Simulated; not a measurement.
LaMg, one cell by several methods

```yaml
crystal:
  lattice:
    - [4.04676, 0.00000, 0.00000]
    - [0.00000, 4.04676, 0.00000]
    - [0.00000, 0.00000, 3.80640]
  atoms:
    - { symbol: La, position: [0.50000, 0.50000, 0.50000] }
    - { symbol: Mg, position: [0.00000, 0.00000, 0.00000] }
```

Atom numbers follow the list: La1, Mg2.

The conventional cell has a = 4.047 Å, b = 4.047 Å, c = 3.806 Å, α = 90.00°, β = 90.00°, γ = 90.00°. La (atom 1) is surrounded by 8 Mg at 3.44 Å and 2 La at 3.81 Å. Mg (atom 2) is surrounded by 8 La at 3.44 Å and 2 Mg at 3.81 Å.

The cell is COD entry 9008820, as deposited and not checked against the literature; nothing was relaxed. The listed cell was then made from it by scaling, straining or moving an atom.

No spin–orbit coupling, which matters for the heavy atoms here.

Levels of theory: DFT, PBE, PAW with the program's default frozen-core files, scalar-relativistic; DFT, PBE, all-electron PAW with datasets made for the crystal, scalar-relativistic; DFT, PBE, all-electron LAPW, scalar-relativistic.

For PAW: a Γ-centred 10×10×10 k mesh, Fermi–Dirac smearing of 0.08 eV, cutoff 420 eV, no spin polarisation. The crystal-made all-electron datasets (AE datasets) take a cutoff of 240 eV at this cell. LAPW targets a basis error of 0.25 meV/atom. The runs share mesh, smearing and spin set-up. Plane-wave (PAW) pressures include the program's estimate of the Pulay term.

Stress and pressure are positive in compression.

The change that made this cell: z strained by -4 % at fixed volume.

No spin–orbit coupling: at heavy atoms the gradients can be off by tens of per cent for that reason.

In a metal, gradients converge slowly with the k mesh: the values move by tens of per cent from one mesh to another, at times in sign, so only the comparison on one mesh counts.

```csv
quantity,PAW,AE datasets,LAPW
pressure (GPa),0.08,0.08,0.08
stress xx (GPa),-0.29,-0.29,-0.29
stress zz (GPa),0.81,0.82,0.82
largest principal field gradient Vzz at La1 (10²¹ V/m²),3.14,3.14,–
```

Run times: 3 timed runs behind this (inputs of 2 atoms) took 3.6 to 8.2 s of wall time each, on one thread of AMD EPYC 9R45 (Zen 5). Launch command: `dft run input.yaml --threads 1 --pin off --max-ram 2048MiB --backend cpu --events-out ev --progress --plain --runs-dir out`. The hosts were shared with other jobs. The program was a development build.
